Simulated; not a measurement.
## TaRu under changes of volume

One of the cells (15.794 Å³/atom); the others are scaled copies at fixed shape and fractional positions:

```xyz
2
Lattice="3.0530 0.0000 0.0000 0.0000 3.0530 0.0000 0.0000 0.0000 3.3890" Properties=species:S:1:pos:R:3 pbc="T T T"
Ta    1.5265    1.5265    1.6945
Ru    0.0000    0.0000    0.0000
```

- Program: an electronic-structure code
- Functional: PBEsol
- Potentials or basis: built-in PAW
- Cutoff: 420 eV (not typed: the program's choice for these potentials)
- k mesh: 9 × 9 × 8
- Occupations: fermi-dirac, width 0.05 eV
- Spin: no spin polarisation

```tsv
volume (Å³/atom)	energy over the lowest point (meV/atom)	pressure (GPa)
14.846	?	?
15.162	6.20	6.2
15.478	0.00	0.3
15.794	4.86	-5.1
16.110	19.64	-9.8
16.426	43.35	-14.1
16.742	75.07	-18.0
```

Problem. What does the run at 14.846 Å³/atom give?

Solution. Energy over the lowest point 24.73 meV/atom; pressure 12.8 GPa.

Worked out: A Birch-Murnaghan fit of order 3 (a polynomial in V^(-2/3)) to the other rows has its minimum at 15.49 Å³/atom with B0 = V·E''(V) = 273 GPa and B' = 4.3 at fixed shape and positions, which overstates the stiffness. It gives 24.71 meV/atom at 14.846 Å³/atom, against the run's 24.73, and -dE/dV = 12.7 GPa, against 12.8.

Energies are extrapolated to zero smearing.

Caveats: the PAW data sets come from PBE, with cores solved anew for the run's functional, which leaves a small shift of forces and pressure.

Timing: 7 timed runs behind this (PBEsol single point; inputs of 2 atoms) took 2.2 to 3.5 s of wall time each (median 3.2 s), on one thread of Intel Xeon at 2.3 GHz. Launch command: `dft run input.yaml --threads 1 --pin off --max-ram 3584MiB --backend cpu --events-out ev --progress --plain --runs-dir out`. The hosts were shared, so the times are rough. The program was a development build.
